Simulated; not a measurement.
Crystal: ZnFe3C.

```
Zn Fe C
1.0
     3.77289    0.00000    0.00000
     0.00000    3.77289    0.00000
     0.00000    0.00000    3.77289
Zn Fe C
1 3 1
Cartesian
  0.0000 0.0000 0.0000
  1.8864 1.8864 0.0000
  0.0000 1.8864 1.8864
  1.8864 0.0000 1.8864
  1.8864 1.8864 1.8864
```

The cell comes from a database or a generator and needn't be the stable form of this composition.

| Quantity | Value |
| --- | --- |
| Program | unnamed code |
| Task | single point |
| Functional | PBE |
| Potentials or basis | built-in PAW |
| Cutoff | 420 eV (not typed: the program's choice for these potentials) |
| k mesh | 7 × 7 × 7 |
| Occupations | fermi-dirac, width 0.05 eV |
| Spin | collinear spin, ferromagnetic start |
| Starting moments | [0.0, 3.0, 3.0, 3.0, 0.0] μB |

On this cell: pressure -1.0 GPa; largest force zero by symmetry; net moment 4.10 μB per cell; site moments Zn -0.06; Fe +1.35; C -0.12 μB; band gap on the k mesh none (metal or under the smearing width).

The same run follows on a disturbed copy (atoms moved at random, drawn with an rms of 0.05 Å):

```
Zn Fe C
1.0
     3.77289    0.00000    0.00000
     0.00000    3.77289    0.00000
     0.00000    0.00000    3.77289
Zn Fe C
1 3 1
Direct
  0.99936 0.98526 0.00044
  0.48360 0.49849 0.98728
  0.02209 0.50839 0.49845
  0.50165 0.00540 0.49529
  0.47777 0.49208 0.50333
```

What does the disturbed cell give?

The energy (extrapolated to zero smearing) moves by +63.1 meV/atom; pressure 2.5 GPa; largest force 3.298 eV/Å; net moment 4.05 μB per cell; site moments Zn -0.06; Fe +1.35, +1.16, +1.38; C -0.10 μB; band gap on the k mesh none (metal or under the smearing width).

Forces on the atoms (eV/Å):
```
Zn  -0.212  0.371 -0.057
Fe   0.688  0.015  1.119
Fe  -3.285 -0.242 -0.161
Fe   0.140 -0.767 -0.038
C    2.669  0.624 -0.863
```

Stress tensor (GPa, compression positive):
```
 5.95 -0.85  0.62
-0.85  0.27  0.19
 0.62  0.19  1.23
```

Time and hardware: of two timed runs behind this (PBE single point; inputs of 5 atoms), the shorter needed 6.6 s of wall time and the longer 76 s, on 2 threads of Intel Xeon at 2.7 GHz. Launch command: `dft run input.yaml --threads 2 --pin off --max-ram 5120MiB --backend cpu --events-out ev --progress --plain --runs-dir out`. The hosts were shared, and the program was a development build.
